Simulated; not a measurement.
# ZrSiO4 (Zircon) (I4_1/amd): band structure with SVWN5+D3(BJ)-ATM

Aim: the band structure of ZrSiO4 (Zircon) with SVWN5+D3(BJ)-ATM.

All numbers are computed with an electronic-structure code; they aren't measurements. Logs are shortened: lines on timing, memory, paths and dates and some standing lists are left out, and cuts for length are marked.

### 1 The crystal as given

It takes space group I4_1/amd (No. 141, tetragonal). Conventional cell: a = 6.607 Å, b = 6.607 Å, c = 5.982 Å, α = 90.00°, β = 90.00°, γ = 90.00°. Zr (site symmetry -4m2) has 8 O at 2.13 to 2.27 Å as nearest neighbours. Si (site symmetry -4m2) has 4 O at 1.62 Å as nearest neighbours. O (site symmetry m) has 1 Si at 1.62 Å as nearest neighbours.

### 2 Band structure, SVWN5+D3(BJ)-ATM

Contents of input.yaml:

```yaml
crystal:
  lattice:
    - [-3.3035, 3.3035, 2.991]
    - [3.3035, -3.3035, 2.991]
    - [3.3035, 3.3035, -2.991]
  atoms:
    - { symbol: Zr, position: [0.0, 0.0, 0.0] }
    - { symbol: Zr, position: [0.75, 0.25, 0.5] }
    - { symbol: Si, position: [0.5, 0.5, 0.0] }
    - { symbol: Si, position: [0.25, 0.75, 0.5] }
    - { symbol: O, position: [0.6797, 0.4958, 0.8161] }
    - { symbol: O, position: [0.2458, 0.9297, 0.3161] }
    - { symbol: O, position: [0.6797, 0.8636, 0.1839] }
    - { symbol: O, position: [0.6136, 0.9297, 0.6839] }
    - { symbol: O, position: [0.0703, 0.3864, 0.3161] }
    - { symbol: O, position: [0.5042, 0.3203, 0.1839] }
    - { symbol: O, position: [0.0703, 0.7542, 0.6839] }
    - { symbol: O, position: [0.1364, 0.3203, 0.8161] }
hamiltonian:
  xc: { exchange: slater, correlation: vwn5 }
  pseudopotentials: { kind: paw }
  dispersion: d3bjatm
kpoints:
  mp_grid: { grid: [6, 6, 6] }
  band_path:
    path:
      - [[0.0, 0.0, 0.0], [0.0, 0.0, 0.5], [-0.5, 0.5, 0.5], [0.0, 0.0, 0.0], [0.4549388111, 0.4549388111, -0.4549388111], [0.25, 0.25, 0.25], [0.0, 0.5, 0.0], [-0.4549388111, 0.5450611889, 0.4549388111], [-0.5, 0.5, 0.5]]
      - [[0.0, 0.0, 0.5], [0.25, 0.25, 0.25]]
    npoints: 10
scf:
  occupations: { method: fermi_dirac, width: 0.005 }
  n_extra_bands: 30
output:
  forces: true
  stress: true
  eigenvalues: true
  fatbands: false
  write_density: true
  write_potential: true
  elf: true
  volumetric_format: npy
```

Potentials or basis: built-in PAW.

Started as:

```sh
$ dft run input.yaml --threads 4 --pin off --max-ram 10240MiB --backend cpu --events-out ev --progress --plain --runs-dir out
```

The program printed:

```text
Warning: the engine holds no damping parameters fitted to this dispersion correction and functional, so the run takes those fitted to pbe (hamiltonian.dispersion, under Limitations)
Warning: RAYON_NUM_THREADS=4 ignored (pool sized by the plan → 4); use --threads N
scf.n_extra_bands = 30 over 40 filled bands (N_el = 80.0): the run solves 70 bands
Engine: dft, aarch64-unknown-linux-gnu
Pseudopotentials: kind: paw
Pseudopotential: Zr, paw, valence charge 12, recommended cutoff 420 eV (normal), Zr.paw
Pseudopotential: Si, paw, valence charge 4, recommended cutoff 420 eV (normal), Si.paw
Pseudopotential: O, paw, valence charge 6, recommended cutoff 420 eV (normal), O.paw
Functional definition: unnamed
  exchange = slater_x
  correlation = vwn5_c
Crystal: 12 atoms, lattice volume = 130.564 Å³
Basis set: ecut = 420 eV, 2529 PW (Γ)
Bands: 70, of which v1, the nominal top of the filled ones, is band 40 counted from 1 (39 counted from 0)
Symmetry: 16 space group operations
Space group: I41/amd (ITA 141), of the structure as read, at distance tolerance 5.1e-5 Å
k-points: 30 of 216
Non-local potential: Zr, projectors of the file, l = 0: 3, l = 1: 2, l = 2: 2, l = 3: 2
Non-local potential: Si, projectors of the file, l = 0: 2, l = 1: 2, l = 2: 2
Non-local potential: O, projectors of the file, l = 0: 2, l = 1: 2, l = 2: 1
PAW form: soft (Blöchl's): semilocal exchange-correlation on the pseudo side does not see the compensation charge
PAW frozen core: Zr, regenerated for the run's functional, and the local potential with it (the file was generated under x = pbe(κ = 0.804, μ = 0.2195149727645171), c = pbe(β = 0.06672455060314922))
PAW frozen core: Si, regenerated for the run's functional, and the local potential with it (the file was generated under x = pbe(κ = 0.804, μ = 0.2195149727645171), c = pbe(β = 0.06672455060314922))
PAW frozen core: O, regenerated for the run's functional, and the local potential with it (the file was generated under x = pbe(κ = 0.804, μ = 0.2195149727645171), c = pbe(β = 0.06672455060314922))
PAW one-centre angular grid: Zr, 590 points (default); XC on 64 Gauss nodes
PAW one-centre angular grid: Si, 110 points (default); XC on 64 Gauss nodes
PAW one-centre angular grid: O, 110 points (default); XC on 64 Gauss nodes
Initial density: superposition of atomic densities (neutral atoms: chi_scale 0, normalization atom), corrected by the library's trained network
Initial wavefunctions: pseudopotential atomic-orbital guess
Functional: x = slater, c = vwn5
SCF iter   1: F=—  HF=-13837.615372 eV  |F-HF|=—  |Δ(HF+E_count)|=         —  Δρ=1.77e-2  dr2=3.70e-1  ethr=1.77e-3  ⟨swp⟩=6.0  Hψ=9772  notcnv=0  defer=133
preconditioner: auto → Resta (q_TF=auto, 2.514 Å⁻¹)  ε∞=2.9  [insulator: Δε(μ)=4.372 eV  Ē_g=20.350 eV  σ=0.005 eV  W_gap=1.00  n_scr=42 (ndim 8)  ℏωp=28.3 eV  f_vac=0.006  D(μ)=0.00/eV (n_scr^D=0)  ε∞_Penn≈2.9]
SCF iter   2: F=—  HF=-13837.538684 eV  |F-HF|=—  |Δ(HF+E_count)|=   7.67e-2  Δρ=7.23e-3  dr2=7.06e-2  ethr=4.62e-4  ⟨swp⟩=1.9  Hψ=2562  notcnv=0  defer=675
SCF iter   3: F=—  HF=-13837.521175 eV  |F-HF|=—  |Δ(HF+E_count)|=   1.75e-2  Δρ=1.20e-3  dr2=2.00e-3  ethr=8.83e-5  ⟨swp⟩=2.0  Hψ=2354  notcnv=0  defer=687
SCF iter   4: F=—  HF=-13837.520698 eV  |F-HF|=—  |Δ(HF+E_count)|=   4.77e-4  Δρ=1.44e-4  dr2=1.81e-5  ethr=2.49e-6  ⟨swp⟩=2.0  Hψ=2330  notcnv=0  defer=687
SCF iter   5: F=—  HF=-13837.520701 eV  |F-HF|=—  |Δ(HF+E_count)|=   3.16e-6  Δρ=3.94e-5  dr2=1.18e-6  ethr=2.26e-8  ⟨swp⟩=2.1  Hψ=2625  notcnv=0  defer=687
SCF iter   6: F=-13837.520702 eV  HF=-13837.520702 eV  |F-HF|=2.58e-9  |Δ(HF+E_count)|=   1.93e-7  Δρ=8.74e-6  dr2=8.25e-8  ethr=1.25e-10  ⟨swp⟩=15.4  Hψ=15483  notcnv=0
SCF 1 converged in 6 iterations: F = -13837.520702 eV  dr2 = 8.25e-8
NSCF: frozen V_eff on 92 k-points
SCF converged after 6 iterations
Free energy (F): -13837.520702 eV
Harris-Foulkes:  -13837.520702 eV  (|F-HF|=2.58e-9)
Internal energy: -13837.520702 eV  (E = F + TS)
E sigma→0 (E₀):  -13837.520702 eV
Fermi energy:    10.060227 eV
--- Per-component energies (eV) ---
  E_band       = -287.134948
  E_kinetic    = 2169.856462
  E_local      = -4304.237838  (includes V_loc(G=0)·N_el)
  E_nonlocal   = 609.751661
  E_hartree    = 1469.085006
  E_xc         = -1018.518337
  E_vxc        = -1231.779996  (∫ρ·V_xc dr)
  E_paw        = -7850.863393  (= ΣΔE_a)
  E_vpaw       = -468.918249  (= ΣTr[D̂ρ^β])
  E_aug_tail   = 0.020413  (compensation charges beyond the density's cutoff)
  E_ewald      = -4911.842090
  E_disp       = -2.458440  (pairwise vdW)
  E_core_change = 1.685854  (= ΣΔE_core)
  E_smearing   = -0.000000  (= −TS)
  E_closure    = 0.000000  (closes the sum)
  Σ components = -13837.520702   (vs F -13837.520702, Δ=0.00e0)
--- Forces (eV/Å), atoms counted from 1 ---
  atom   1  Zr     0.00000000    -0.00000000     0.00000000
  atom   2  Zr     0.00000000    -0.00000000     0.00000000
  atom   3  Si     0.00000000     0.00000000     0.00000000
  atom   4  Si     0.00000000     0.00000000     0.00000000
  atom   5  O     -0.13975419    -0.00000000     0.19349945
  atom   6  O     -0.00000000    -0.13975419     0.19349945
  atom   7  O      0.13975419    -0.00000000     0.19349945
  atom   8  O      0.00000000     0.13975419     0.19349945
  atom   9  O     -0.13975419     0.00000000    -0.19349945
  atom  10  O     -0.00000000     0.13975419    -0.19349945
  atom  11  O      0.13975419     0.00000000    -0.19349945
  atom  12  O      0.00000000    -0.13975419    -0.19349945
  max |Σ_I F_I| component: 2.78e-17 eV/Å
--- Stress (GPa, compression-positive) ---
       -7.529608       0.000000       0.000000
        0.000000      -7.529608      -0.000000
       -0.000000       0.000000      -8.345237
  P = ⅓ Tr σ = -7.8015 GPa (-78.015 kbar)
--- Band table (eV; the first three rows and the last of 30) ---
  k-point 0: bands = ["-39.6229", "-39.5933", "-17.9790", "-17.9790", "-17.8535", "-17.8100", "-17.6868", "-17.6868", "-11.0467", "-10.1301", "-9.1964", "-9.0028", "-8.6280", "-8.6280", "-8.4368", "-8.4368", "0.3061", "1.9318", "1.9525", "2.4199", "2.4199", "3.1480", "3.5928", "3.6026", "4.5918", "4.6491", "4.6491", "4.7535", "5.2963", "5.2963", "6.1383", "6.1383", "6.8843", "6.8843", "6.9390", "7.0727", "7.1784", "7.1853", "7.1853", "7.7434", "12.6389", "13.0050", "13.1225", "13.1225", "13.9092", "14.1170", "14.1998", "14.3870", "14.3870", "14.9172", "16.1311", "17.1488", "17.1488", "17.7560", "18.4277", "18.4277", "19.5443", "20.8882", "21.7069", "22.0505", "22.1068", "22.1068", "22.1586", "22.1586", "22.6458", "23.2717", "24.4891", "24.6447", "24.9179", "25.2137"]
  k-point 1: bands = ["-39.6209", "-39.5953", "-17.9894", "-17.9623", "-17.8455", "-17.8205", "-17.7099", "-17.6735", "-10.9441", "-10.1322", "-9.1474", "-8.9843", "-8.6872", "-8.6605", "-8.5413", "-8.4893", "0.5191", "2.0701", "2.1266", "2.3924", "2.4149", "3.3950", "3.7357", "3.8070", "4.0211", "4.2442", "4.7923", "5.0930", "5.1759", "5.1796", "6.1044", "6.2170", "6.8175", "6.8279", "6.8729", "6.9210", "6.9570", "7.0375", "7.1845", "7.6234", "12.5638", "12.8214", "13.1009", "13.1126", "14.0996", "14.1704", "14.2399", "14.3918", "14.5675", "15.3114", "16.3488", "17.2111", "17.2165", "17.3094", "18.6970", "19.2179", "19.5125", "20.6229", "21.1134", "21.1461", "21.6983", "22.0168", "22.7201", "22.7509", "23.0821", "23.3811", "24.7925", "24.8568", "24.8846", "25.0687"]
  k-point 2: bands = ["-39.6155", "-39.6007", "-17.9913", "-17.9148", "-17.9098", "-17.7698", "-17.7567", "-17.6702", "-10.6765", "-10.1792", "-9.0126", "-8.9298", "-8.8131", "-8.7591", "-8.7427", "-8.6312", "1.0778", "2.1832", "2.5107", "2.5451", "2.5959", "3.4528", "3.6088", "3.7317", "4.1030", "4.1806", "4.5765", "4.7930", "5.1954", "5.5392", "5.7198", "6.3170", "6.4368", "6.4598", "6.6502", "6.8087", "6.8379", "6.9314", "7.1088", "7.3425", "12.4611", "12.5410", "13.1759", "13.1982", "13.8384", "13.8422", "14.6044", "14.8031", "15.3529", "15.8731", "16.5427", "17.0990", "17.2017", "17.4635", "19.3184", "19.5419", "20.1488", "20.4014", "20.4222", "20.5766", "21.3981", "21.5369", "22.4829", "23.1208", "23.1935", "23.4844", "24.4102", "25.0547", "25.2602", "25.6509"]
  k-point 29: bands = ["-39.6080", "-39.6080", "-18.0020", "-18.0020", "-17.8349", "-17.8349", "-17.6684", "-17.6684", "-10.5511", "-10.5511", "-9.1585", "-9.1585", "-8.5487", "-8.5487", "-8.5281", "-8.5281", "0.9042", "0.9042", "2.7478", "2.7478", "2.9136", "2.9136", "4.0690", "4.0690", "4.6444", "4.6444", "4.8302", "4.8302", "5.8404", "5.8404", "5.8928", "5.8928", "6.1827", "6.1827", "6.3663", "6.3663", "6.6108", "6.6108", "6.9615", "6.9615", "13.1708", "13.1708", "13.5696", "13.5696", "13.6408", "13.6408", "14.3688", "14.3688", "15.2765", "15.2765", "17.0510", "17.0510", "17.5442", "17.5442", "19.0655", "19.0655", "19.7155", "19.7155", "20.0765", "20.0765", "21.8418", "21.8418", "22.3991", "22.3991", "22.7577", "22.7577", "25.2842", "25.2842", "25.4819", "25.4819"]
```

It took 12 s on 4 threads of Arm Neoverse V1, shared host; peak memory 0.8 GiB.

What came out:

```
Free energy             : -13837.5207 eV
Pressure                : -7.8 GPa
Largest force           : 0.239 eV/Å
Band gap on the k mesh  : 4.64 eV, indirect (least direct gap 4.90 eV)
Band gap along the path : 4.63 eV, indirect (least direct gap 4.90 eV)
```

Forces in eV/Å, atoms in the order of the input:
```
Zr   0.000  0.000  0.000
Zr   0.000  0.000  0.000
Si   0.000  0.000  0.000
Si   0.000  0.000  0.000
O   -0.140  0.000  0.193
O    0.000 -0.140  0.193
O    0.140  0.000  0.193
O    0.000  0.140  0.193
O   -0.140  0.000 -0.193
O    0.000  0.140 -0.193
O    0.140  0.000 -0.193
O    0.000 -0.140 -0.193
```

Levels at the corners of the path, in eV from the valence-band top:
| point | band 37 | band 38 | band 39 | band 40 | band 41 | band 42 | band 43 | band 44 |
| --- | --- | --- | --- | --- | --- | --- | --- | --- |
| Γ | -0.57 | -0.56 | -0.56 | 0.00 | 4.89 | 5.26 | 5.38 | 5.38 |
| X | -0.95 | -0.95 | -0.62 | -0.62 | 4.68 | 4.68 | 5.72 | 5.72 |
| M | -1.13 | -1.13 | -0.78 | -0.78 | 5.43 | 5.43 | 5.83 | 5.83 |
| Γ | -0.57 | -0.56 | -0.56 | 0.00 | 4.89 | 5.26 | 5.38 | 5.38 |
| Z | -1.05 | -1.05 | -0.75 | -0.75 | 5.33 | 5.51 | 5.80 | 5.81 |
| P | -1.14 | -1.14 | -0.51 | -0.51 | 4.66 | 4.66 | 5.95 | 5.95 |
| N | -0.98 | -0.85 | -0.27 | -0.18 | 4.84 | 5.07 | 5.78 | 5.87 |
| Z1 | -1.05 | -1.05 | -0.75 | -0.75 | 5.33 | 5.51 | 5.80 | 5.81 |
| M | -1.13 | -1.13 | -0.78 | -0.78 | 5.43 | 5.43 | 5.83 | 5.83 |
| X | -0.95 | -0.95 | -0.62 | -0.62 | 4.68 | 4.68 | 5.72 | 5.72 |
| P | -1.14 | -1.14 | -0.51 | -0.51 | 4.66 | 4.66 | 5.95 | 5.95 |

Caveat: the pressure holds a Pulay correction of +0.9 GPa for the finite cutoff; the PAW data sets come from PBE, with cores solved anew for the run's functional, which leaves a small shift of forces and pressure; the dispersion damping was fitted for another functional or another form of the correction.
